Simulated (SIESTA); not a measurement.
The system is AlAs.

```
CELL_PARAMETERS angstrom
0.00000 2.83040 2.83040
2.83040 0.00000 2.83040
2.83040 2.83040 0.00000
ATOMIC_POSITIONS crystal
As 0.75000 0.75000 0.75000
Al 0.00000 0.00000 0.00000
```

Base run:

- Program: SIESTA 5.4.2
- Functional: PBE
- Potentials or basis: PseudoDojo 0.4 standard (PBE files)
- Basis: DZ (energy shift 0.003 Ry; two zetas on semicore shells)
- Grid cutoff: 500 Ry
- Energy shift: 0.003 Ry
- k mesh: 8 × 8 × 8
- Occupations: fermi-dirac, width 0.05 eV
- Spin: no spin polarisation

Its results: band gap on the k mesh 1.58 eV, indirect (least direct gap 1.95 eV); pressure 5.2 GPa.

Task: The run is repeated on the same cell with these changes: basis from DZ (energy shift 0.003 Ry; two zetas on semicore shells) to TZP (energy shift 0.003 Ry; two zetas on semicore shells). What comes out?

Result: Band gap on the k mesh 1.56 eV, indirect (least direct gap 2.23 eV); pressure 3.3 GPa.

Caveats: the basis of atomic orbitals isn't converged, which shifts pressures, moduli and gaps; the basis has no polarisation orbitals (some runs).

Run times: of two timed runs behind this (PBE band structure; inputs of 2 atoms), the shorter needed 12 s of wall time and the longer 44 s, on one thread of AMD EPYC 9R45 (Zen 5). The hosts were shared with other jobs.
